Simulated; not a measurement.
**From barrier to diffusion: H in WO$_{3}$**

Level of theory: DFT PBE, scalar-relativistic, plane waves, PAW. (420 eV cutoff, 3×3×3 k-mesh, Gaussian smearing of 0.02 eV, no spin polarisation)

Host crystal, relaxed:

```
W O
1.0
     3.82613    0.00000    0.00000
     0.00000    3.82613    0.00000
     0.00000    0.00000    3.82613
W O
1 3
Direct
  0.00000 0.00000 0.00000
  0.00000 0.00000 0.50000
  0.00000 0.50000 0.00000
  0.50000 0.00000 0.00000
```

In a supercell of 16 host sites with charge +1, interstitial H hops to an equivalent place, moving 0.64 Å. Climbing-image nudged elastic band at fixed cell; the order of the saddle wasn't checked, and the small cell leaves errors of about a tenth of an eV. Zero-point motion and tunnelling, which matter for H, are left out.

Spin-orbit coupling is left out, which matters for the bands and energies of heavy elements.

```csv
image,path (Å),E − E(0) (eV)
0,0.00,0.000
1,0.58,0.023
2,1.17,0.194
3,1.75,0.722
4,2.24,0.188
5,2.73,0.018
6,3.22,0.000
```

Question: What are the barriers forward and back, and what attempt frequency does the shape suggest?

Answer: Forward 0.72 eV, back 0.72 eV, the ends being level. For a sinusoidal profile E_b sin²(πx/l), with the H atom alone moving, ν = (1/l)√(E_b/2m) = 9.2×10¹³ s⁻¹, within an order of magnitude of the customary 10¹³ s⁻¹; a true prefactor needs the vibrations at the minimum and at the saddle.

Question: With ν = 10¹³ s⁻¹, give the forward jump rate along this one path, the wait 1/k for that jump, the diffusivity D ≈ l²k and the distance √(Dt) covered in an hour at 300, 600 and 1000 K, taking the host as solid throughout.

Answer: k = ν exp(−E_b/k_BT):
| T (K) | k (1/s) | wait (s) | D (cm²/s) | √(Dt) in 1 h (nm) |
| --- | --- | --- | --- | --- |
| 300 | 7.4 | 0.14 | 3.0×10⁻¹⁶ | 10 |
| 600 | 8.6×10⁶ | 1.2×10⁻⁷ | 3.5×10⁻¹⁰ | 1.1×10⁴ |
| 1000 | 2.3×10⁹ | 4.4×10⁻¹⁰ | 9.4×10⁻⁸ | 1.8×10⁵ |

D = l²k holds for six equivalent jumps in three dimensions (z l²k/6) and is a scale otherwise. Long-range transport needs a connected net of such jumps, and traps slow it. D is that of an interstitial already there. An error of 0.1 eV in the barrier changes k by a factor of 48 at 300 K and 3.2 at 1000 K.

Cost: 1 run of about 31 core-minutes, on Arm Neoverse V2 (shared hosts).